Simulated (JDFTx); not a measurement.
## SnAs under changes of volume

One of the cells (22.918 Å³/atom); the others are scaled copies at fixed shape and fractional positions:

```
CELL_PARAMETERS angstrom
0.00000 2.84050 2.84050
2.84050 0.00000 2.84050
2.84050 2.84050 0.00000
ATOMIC_POSITIONS crystal
Sn 0.00000 0.00000 0.00000
As 0.50000 0.50000 0.50000
```

* Program: JDFTx 1.7.0 (patched build)
* Functional: PBEsol
* Potentials or basis: PseudoDojo-SR-PBEsol-0.4.1-standard with smoothed tails
* Cutoff: 1143 eV
* Density cutoff: 9143 eV
* k mesh: 8 × 8 × 8
* Occupations: fermi-dirac, width 0.05 eV
* Spin: no spin polarisation

```tsv
volume (Å³/atom)	energy over the lowest point (meV/atom)	pressure (GPa)
21.543	37.39	7.1
22.002	20.21	5.0
22.460	8.71	3.1
22.918	?	?
23.377	0.00	0.0
23.835	1.80	-1.3
24.294	7.24	-2.5
```

Q: What does the run at 22.918 Å³/atom give?

A: Energy over the lowest point 2.17 meV/atom; pressure 1.5 GPa.

Worked out: A Birch-Murnaghan fit of order 3 (a polynomial in V^(-2/3)) to the other rows has its minimum at 23.38 Å³/atom with B0 = V·E''(V) = 71 GPa and B' = 4.7. It gives 2.12 meV/atom at 22.918 Å³/atom, against the run's 2.17, and -dE/dV = 1.5 GPa, against 1.5.

Energies are extrapolated to zero smearing.

Run times: 7 timed runs behind this (PBEsol equation of state; inputs of 2 atoms) took 55 to 60 s of wall time each (median 56 s), on one thread of Intel Xeon 6975P-C (Granite Rapids). Launch command: `jdftx -c 1 -i SnAs.in -o SnAs.out`. The hosts were shared with other jobs, which can slow a run.
